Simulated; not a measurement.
Te2Pd, 3 atoms in the cell. Symmetry: C2/m, No. 12, monoclinic system. Conventional cell: a = 6.977 Å, b = 3.988 Å, c = 5.118 Å, α = 90.00°, β = 90.00°, γ = 90.00°. Te (site symmetry m) has 3 Pd at 2.64 to 2.65 Å as nearest neighbours. Pd (site symmetry 2/m) is surrounded by 6 Te at 2.64 to 2.65 Å.  The cell isn't the ideal one: strained by -1 %.

```yaml
Program: an electronic-structure code
Task: single point
Functional: PBE
Potentials_or_basis: built-in PAW
Cutoff: "420 eV (not typed: the program's choice for these potentials)"
k_mesh: 8 × 8 × 5
Occupations: fermi-dirac, width 0.05 eV
Spin: no spin polarisation
```

Potentials or basis: built-in PAW.

Launch:

```sh
$ dft run input.yaml --threads 2 --pin off --max-ram 5632MiB --backend cpu --events-out ev --progress --plain --runs-dir out
```

Hardware: 2 threads of Arm Neoverse V2, on a shared host.

Task: Estimate the wall time of this run.

Result: It took 3.7 s on 2 threads of Arm Neoverse V2, on a shared host, peak memory 0.43 GiB. Counts: scf iterations 6, plane waves 1409, k points 93, bands 30.
